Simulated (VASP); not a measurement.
# TiPt (Pmma) in VASP: further runs, part 2 of 2

VASP 6.6.1. Earlier steps stand in the parts before.

## 3. Relaxation of cell and atoms, PBE

This run uses another cell than the first one, of 15.44 Å³/atom, 0.984 times its volume.

The input, INCAR:

```
PREC = Accurate ; ENCUT = 600
EDIFF = 1E-7 ; ISMEAR = 0
SIGMA = 0.1 ; LREAL = F
LASPH = T ; NELM = 100
ALGO = Normal ; ISIF = 3
LWAVE = F ; LCHARG = F
GGA = PE ; IBRION = 2
NSW = 60 ; EDIFFG = -0.04
```

The input, KPOINTS:

```
Automatic mesh
0
Gamma
  4 6 4
```

The input, POSCAR:

```
TiPt
1.0
    4.6002931600      0.0000000000      0.0000000000
    0.0000000000      2.7681725000      0.0000000000
    0.0000000000      0.0000000000      4.8503069900
Ti Pt
2 2
Direct
    0.2500000000      0.5000000000      0.6987791100
    0.7500000000      0.5000000000      0.3012209200
    0.2500000000      0.0000000000      0.1878074900
    0.7500000000      0.0000000000      0.8121925000
```

Potentials or basis: VASP PAW PBE potentials, release 64 (Ti_sv, Pt).

Started as:

```
$ cat potpaw_PBE.64/Ti_sv/POTCAR potpaw_PBE.64/Pt/POTCAR > POTCAR
$ mpirun -np 1 vasp_std > vasp.out
```

OUTCAR:

```text
PREC = Accurate
   ENCUT = 600
   EDIFF = 1E-7
   ISMEAR = 0
   LREAL = F
   LASPH = T
   NELM = 100
   ISIF = 3
   GGA = PE
   IBRION = 2
   NSW = 60
   EDIFFG = -0.04

 ion  position               nearest neighbor table
   1  0.250  0.500  0.699-   4 2.74   4 2.74   4 2.74   4 2.74   3 2.75   3 2.75   3 2.84   3 2.84

   2  0.750  0.500  0.301-   3 2.74   3 2.74   3 2.74   3 2.74   4 2.75   4 2.75   4 2.84   4 2.84

   3  0.250  0.000  0.188-   2 2.74   2 2.74   2 2.74   2 2.74   1 2.75   1 2.75   1 2.84   1 2.84
                             4 2.93   4 2.93
   4  0.750  0.000  0.812-   1 2.74   1 2.74   1 2.74   1 2.74   2 2.75   2 2.75   2 2.84   2 2.84
                             3 2.93   3 2.93

  LATTYP: Found a simple orthorhombic cell.
 ALAT       =     2.7681725000
 B/A-ratio  =     1.6618520558
 C/A-ratio  =     1.7521693428

  Lattice vectors:

 A1 = (   0.0000000000,  -2.7681725000,   0.0000000000)
 A2 = (   4.6002931600,   0.0000000000,   0.0000000000)
 A3 = (   0.0000000000,   0.0000000000,   4.8503069900)

Analysis of symmetry for initial positions (statically):
=====================================================================
 Subroutine PRICEL returns:
 Original cell was already a primitive cell.

 Routine SETGRP: Setting up the symmetry group for a
 simple orthorhombic supercell.

 Subroutine GETGRP returns: Found  8 space group operations
 (whereof  4 operations were pure point group operations)
 out of a pool of  8 trial point group operations.

The static configuration has the point symmetry C_2h.
 The point group associated with its full space group is D_2h.

Analysis of symmetry for dynamics (positions and initial velocities):
=====================================================================
 Subroutine PRICEL returns:
 Original cell was already a primitive cell.

 Routine SETGRP: Setting up the symmetry group for a
 simple orthorhombic supercell.

 Subroutine GETGRP returns: Found  8 space group operations
 (whereof  4 operations were pure point group operations)
 out of a pool of  8 trial point group operations.

The dynamic configuration has the point symmetry C_2h.
 The point group associated with its full space group is D_2h.

 Subroutine INISYM returns: Found  8 space group operations
 (whereof  4 operations are pure point group operations),
 and found     1 'primitive' translations

----------------------------------------------------------------------------------------

                                     Primitive cell

  volume of cell :      61.7658

  direct lattice vectors                    reciprocal lattice vectors
     4.600293160  0.000000000  0.000000000     0.217377451  0.000000000  0.000000000
     0.000000000  2.768172500  0.000000000     0.000000000  0.361249163  0.000000000
     0.000000000  0.000000000  4.850306990     0.000000000  0.000000000  0.206172517

  length of vectors
     4.600293160  2.768172500  4.850306990     0.217377451  0.361249163  0.206172517

  position of ions in fractional coordinates (direct lattice)
     0.250000000  0.500000000  0.698779110
     0.750000000  0.500000000  0.301220920
     0.250000000  0.000000000  0.187807490
[... 61 lines left out ...]
 [... further k-points ...]
   k-points           NKPTS =     36   k-points in BZ     NKDIM =     36   number of bands    NBANDS=     26
   number of dos      NEDOS =    301   number of ions     NIONS =      4
   total plane-waves  NPLWV =  38400
   dimension x,y,z NGX =    40 NGY =   24 NGZ =   40
   dimension x,y,z NGXF=    80 NGYF=   48 NGZF=   80
   ions per type =               2   2
   NGX,Y,Z   is equivalent  to a cutoff of  14.46, 14.41, 13.71 a.u.
   NGXF,Y,Z  is equivalent  to a cutoff of  28.91, 28.83, 27.42 a.u.
 SYSTEM =  unknown system
   PREC   = accura    normal or accurate (medium, high low for compatibility)
   ISTART =      0    job   : 0-new  1-cont  2-samecut
   ICHARG =      2    charge: 1-file 2-atom 10-const
   ISPIN  =      1    spin polarized calculation?
   LNONCOLLINEAR =      F non collinear calculations
   LSORBIT =      F    spin-orbit coupling
   LASPH  =      T    aspherical Exc in radial PAW
   ENCUT  =  600.0 eV  44.10 Ry    6.64 a.u.   9.19  5.53  9.69*2*pi/ulx,y,z
   NELM   =    100;   NELMIN=  2; NELMDL= -5     # of ELM steps
   EDIFF  = 0.1E-06   stopping-criterion for ELM
   LREAL  =      F    real-space projection
   EDIFFG = -.4E-01   stopping-criterion for IOM
   NSW    =     60    number of steps for IOM
   IBRION =      2    ionic relax: 0-MD 1-quasi-New 2-CG
   NFREE  =      1    steps in history (QN), initial steepest desc. (CG)
   ISIF   =      3    stress and relaxation
   ISYM   =      2    0-nonsym 1-usesym 2-fastsym
   POTIM  = 0.5000    time-step for ionic-motion
   TEBEG  =    0.0;   TEEND  =   0.0 temperature during run
   PSTRESS=    0.0 pullay stress
   NELECT =      44.0000    total number of electrons
   NUPDOWN=      -1.0000    fix difference up-down
   EMIN   =  10.00;   EMAX   =-10.00  energy-range for DOS
   EFERMI =   0.00;   METHOD = LEGACY
   ISMEAR =     0;   SIGMA  =   0.10  broadening in eV -4-tet -1-fermi 0-gaus
   EFERMI_NEDOS =   21; number of points for ismear=-14 and -15
   IALGO  =     38    algorithm
   IMIX   =      4    mixing-type and parameters
     AMIX     =   0.40;   BMIX     =  1.00
     AMIX_MAG =   1.60;   BMIX_MAG =  1.00
  volume/ion in A,a.u.               =      15.44       104.20
  Fermi-wavevector in a.u.,A,eV,Ry     =   1.462098  2.762964 29.085583  2.137730
  Thomas-Fermi vector in A             =   2.578351
   LORBIT       =      0    0 simple, 1 ext, 2 COOP (PROOUT), +10 PAW based schemes
   GGA     = PE    functional components
   LHFCALC =     F    Hartree Fock is set to
   AEXX    =    0.0000 exact exchange contribution
   IVDW    =     0    specifies the selected vdW correction
   LEPSILON=     F    determine dielectric tensor
   LRPA    =     F    only Hartree local field effects (RPA)
 conjugate gradient relaxation of ions
 non-spin polarized calculation
 Gauss-broadening in eV      SIGMA  =   0.10
  energy-cutoff  :      600.00
  volume of cell :       61.77
 maximum number of plane-waves:      2084
 NGX is ok and might be reduce to    40
   NGX = 19   NGY = 11   NGZ = 19

--------------------------------------- Ionic step        1  -------------------------------------------

 number of electron      44.0000001 magnetization

 Free energy of the ion-electron system (eV)
  ---------------------------------------------------
  ext. energy  EPLUGINS =         0.00000000
  ---------------------------------------------------
  free energy    TOTEN  =       -31.52657374 eV

  energy without entropy =      -31.51095373  energy(sigma->0) =      -31.51876373

------------------------ aborting loop because EDIFF is reached ----------------------------------------

  FORCE on cell =-STRESS in cart. coord.  units (eV):
  Direction    XX          YY          ZZ          XY          YZ          ZX
  --------------------------------------------------------------------------------------
  -------------------------------------------------------------------------------------
  Total        1.4320665      0.4978581      1.4585421      0.0000000      0.0000000      0.0000000
  in kB       37.1471834     12.9142231     37.8339489      0.0000000      0.0000000      0.0000000
  external PRESSURE =      29.2984518 kB  Pullay stress =       0.0000000 kB
[... 177 lines left out ...]
--------------------------------------- Ionic step        6  -------------------------------------------

 number of electron      43.9999997 magnetization

 Free energy of the ion-electron system (eV)
  ---------------------------------------------------
  ext. energy  EPLUGINS =         0.00000000
  ---------------------------------------------------
  free energy    TOTEN  =       -31.53889371 eV

  energy without entropy =      -31.52352299  energy(sigma->0) =      -31.53120835

 E-fermi :  10.3946     XC(G=0): -12.6359

 val. band max:       10.3569371710   @ k =   0.2500   0.1667   0.5000
 cond. band min:      10.4182033206   @ k =   0.5000   0.1667   0.5000
 fundamental gap:      0.0612661496
 Fermi energy:        10.3946049431

 k-point     1 :       0.0000    0.0000    0.0000
  band No.  band energies     occupation
      1     -46.8787      2.00000
      2     -46.8501      2.00000
      3     -23.2290      2.00000
      4     -23.2073      2.00000
      5     -23.1036      2.00000
      6     -23.0803      2.00000
[... 685 lines left out ...]
     25      11.3849      0.00000
     26      11.3849      0.00000

 [... further k-points ...]

------------------------ aborting loop because EDIFF is reached ----------------------------------------

  FORCE on cell =-STRESS in cart. coord.  units (eV):
  Direction    XX          YY          ZZ          XY          YZ          ZX
  --------------------------------------------------------------------------------------
  -------------------------------------------------------------------------------------
  Total       -0.0149710      0.0522561     -0.0109665      0.0000000      0.0000000      0.0000000
  in kB       -0.3830266      1.3369510     -0.2805746      0.0000000      0.0000000      0.0000000
  external PRESSURE =       0.2244500 kB  Pullay stress =       0.0000000 kB
[... 19 lines left out ...]
  FREE ENERGIE OF THE ION-ELECTRON SYSTEM (eV)
  ---------------------------------------------------
  free  energy   TOTEN  =       -31.5388937129 eV

  energy  without entropy=      -31.5235229860  energy(sigma->0) =      -31.53120835

 reached required accuracy - stopping structural energy minimisation
```

It took 2.9 min on 1 thread of AMD EPYC 9R45 (Zen 5), shared host; peak memory 0.2 GiB.

Results:

```yaml
Free_energy: -31.5389 eV
Relaxed_volume: 15.66 Å³/atom
Relaxed_cell: a = 4.636 Å, b = 2.763 Å, c = 4.888 Å, α = 90.00°, β = 90.00°, γ = 90.00°
Space_group_after_relaxing_to_0.05_Å: Pmma (No. 51)
Energy_gained_by_relaxing: 3.1 meV/atom
Ionic_steps: 6
Pressure_after_relaxing: 0.0 GPa
Largest_force_after_relaxing: 0.038 eV/Å
Band_gap_on_the_k_mesh: none (metal or under the smearing width)
```

Forces in eV/Å, atoms in the order of the input:
```
Ti   0.000  0.000 -0.038
Ti   0.000  0.000  0.038
Pt   0.000  0.000 -0.017
Pt   0.000  0.000  0.017
```

Stress tensor (GPa, compression positive):
```
-0.04  0.00  0.00
 0.00  0.13  0.00
 0.00  0.00 -0.03
```

The path:
```
step  energy change (eV)  largest force (eV/Å)  pressure (GPa)  volume (Å³)
   1              0.0000                0.1481            2.93        61.77
   2              0.0145                0.0355           -4.91        64.32
   3             -0.0106                0.0721           -0.34        62.76
   4             -0.0119                0.0607            0.02        62.64
   5             -0.0120                0.0620           -0.02        62.66
   6             -0.0123                0.0383            0.02        62.62
```

Final structure:
```
Ti Pt
1.0
     4.63649    0.00000    0.00000
     0.00000    2.76294    0.00000
     0.00000    0.00000    4.88846
Ti Pt
2 2
Direct
  0.25000 0.50000 0.69692
  0.75000 0.50000 0.30308
  0.25000 0.00000 0.18756
  0.75000 0.00000 0.81244
```

Caveat: the k mesh is coarse (spacing up to 0.38 Å⁻¹), so the values aren't converged.

## 4. Single point, PBE

This run uses another cell than the first one, of 15.44 Å³/atom, 0.984 times its volume.

The input, INCAR:

```
SYSTEM = TiPt
ALGO = Fast
EDIFF = 1E-7
ENCUT = 520
GGA = PE
ISIF = 2
ISMEAR = 0
LASPH = .True.
LCHARG = .False.
LREAL = .False.
LWAVE = .False.
NBANDS = 30
NELM = 100
PREC = Accurate
SIGMA = 0.1
```

The input, KPOINTS:

```
k-points
0
Gamma
  4 6 4
  0 0 0
```

POSCAR is that of step 3.

Started as:

```
$ cat potpaw_PBE.64/Ti_sv/POTCAR potpaw_PBE.64/Pt/POTCAR > POTCAR
$ mpirun -np 1 vasp_std > vasp.out
```

It took 1.8 min on 1 thread of AMD EPYC 9R45 (Zen 5), shared host; peak memory 0.18 GiB.

It converged, with:

```yaml
Free_energy: -31.5268 eV
Pressure: 2.9 GPa
Largest_force: 0.149 eV/Å
Band_gap_on_the_k_mesh: none (metal or under the smearing width)
```

Forces in eV/Å, atoms in the order of the input:
```
Ti   0.000  0.000 -0.149
Ti   0.000  0.000  0.149
Pt   0.000  0.000  0.008
Pt   0.000  0.000 -0.008
```

Stress tensor (GPa, compression positive):
```
3.68 0.00 0.00
0.00 1.26 0.00
0.00 0.00 3.75
```

Levels at points of the mesh, in eV from the Fermi level:
```tsv
k point	band 20	band 21	band 22	band 23	band 24	band 25
(0.00, 0.00, 0.00)	-2.20	-1.04	-0.29	-0.22	-0.07	0.68
(0.50, 0.00, 0.00)	-2.10	-0.76	-0.76	0.20	0.20	1.07
(0.00, 0.50, 0.00)	-1.22	-1.16	-0.94	-0.10	0.25	0.92
(0.50, 0.50, 0.00)	-1.01	-0.62	-0.62	0.76	0.76	0.78
(0.00, 0.00, 0.50)	-2.13	-1.24	-0.52	-0.39	-0.08	0.26
(0.50, 0.00, 0.50)	-1.94	-1.89	-1.89	-0.86	-0.86	0.81
(0.00, 0.50, 0.50)	-0.54	-0.43	0.30	0.77	0.81	1.00
(0.50, 0.50, 0.50)	0.33	0.58	0.58	1.02	1.02	1.23
```

Caveat: the k mesh is coarse (spacing up to 0.38 Å⁻¹), so the values aren't converged.

## 5. Overview

```tsv
task	cell	cutoff (eV)	gap on the mesh (eV)	pressure (GPa)	largest force (eV/Å)
single point	Pmma, 15.69 Å³/atom	520	none	-0.4	0.02
relaxation of cell and atoms	relaxed	600	none	0.0	0.04
single point	Pmma, 15.44 Å³/atom	520	none	2.9	0.15
```

Alike in all rows: level PBE; potentials or basis VASP PAW PBE potentials, release 64 (Ti_sv, Pt); no spin polarisation; k mesh 4 × 6 × 4; smearing gaussian 0.1 eV; the mesh is coarse, so values aren't converged.

Caveats: all runs use coarse meshes.

Total energies depend on the potentials used, so only differences within one code and one set of settings carry meaning.
